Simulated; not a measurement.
**Te2W under changes of volume**

One of the cells (25.750 Å³/atom); the others are scaled copies at fixed shape and fractional positions:

```
CELL_PARAMETERS angstrom
3.49600 0.00000 0.00000
0.00000 6.28200 0.00000
0.00000 0.00000 14.07000
ATOMIC_POSITIONS crystal
W 0.00000 0.90050 0.50000
W 0.50000 0.09950 0.00000
W 0.50000 0.54140 0.51490
W 0.00000 0.45860 0.01490
Te 0.50000 0.80020 0.36000
Te 0.00000 0.19980 0.86000
Te 0.00000 0.85170 0.11070
Te 0.50000 0.14830 0.61070
Te 0.50000 0.35590 0.15510
Te 0.00000 0.64410 0.65510
Te 0.00000 0.29410 0.40350
Te 0.50000 0.70590 0.90350
```

```yaml
Program: an electronic-structure code
Functional: revPBE
Potentials_or_basis: built-in PAW
Cutoff: "420 eV (not typed: the program's choice for these potentials)"
k_mesh: 8 × 5 × 2
Occupations: fermi-dirac, width 0.05 eV
Spin: no spin polarisation
```

```csv
volume (Å³/atom),energy over the lowest point (meV/atom),pressure (GPa),largest force (eV/Å)
24.205,86.26,11.9,1.423
24.720,52.71,9.0,1.014
25.235,28.19,6.3,0.637
25.750,?,?,?
26.265,2.61,1.8,0.203
26.780,0.00,-0.1,0.362
27.295,3.27,-1.9,0.634
```

**Question.** What does the run at 25.750 Å³/atom give?

**Answer.** Energy over the lowest point 11.76 meV/atom; pressure 3.9 GPa; largest force 0.290 eV/Å.

Worked out: A Birch-Murnaghan fit of order 3 (a polynomial in V^(-2/3)) to the other rows has its minimum at 26.74 Å³/atom with B0 = V·E''(V) = 96 GPa and B' = 4.5 at fixed shape and positions, which overstates the stiffness. It gives 11.76 meV/atom at 25.750 Å³/atom, against the run's 11.76, and -dE/dV = 3.9 GPa, against 3.9.

Energies are extrapolated to zero smearing.

Caveats: the PAW data sets come from PBE, with cores solved anew for the run's functional, which leaves a small shift of forces and pressure; this functional lacks dispersion, which binds the layers, so the pressure and a relaxed spacing across them are unreliable (some runs); forces of over 1 eV/Å show positions far from the minimum, so gaps and moduli don't describe the material at rest (some runs).

Time and hardware: 7 timed runs behind this (revPBE single point; inputs of 12 atoms) took 43 to 67 s of wall time each (median 48 s), on 2 threads of Arm Neoverse V2. Launch command: `dft run input.yaml --threads 2 --pin off --max-ram 5120MiB --backend cpu --events-out ev --progress --plain --runs-dir out`. The hosts were shared, and the program was a development build.
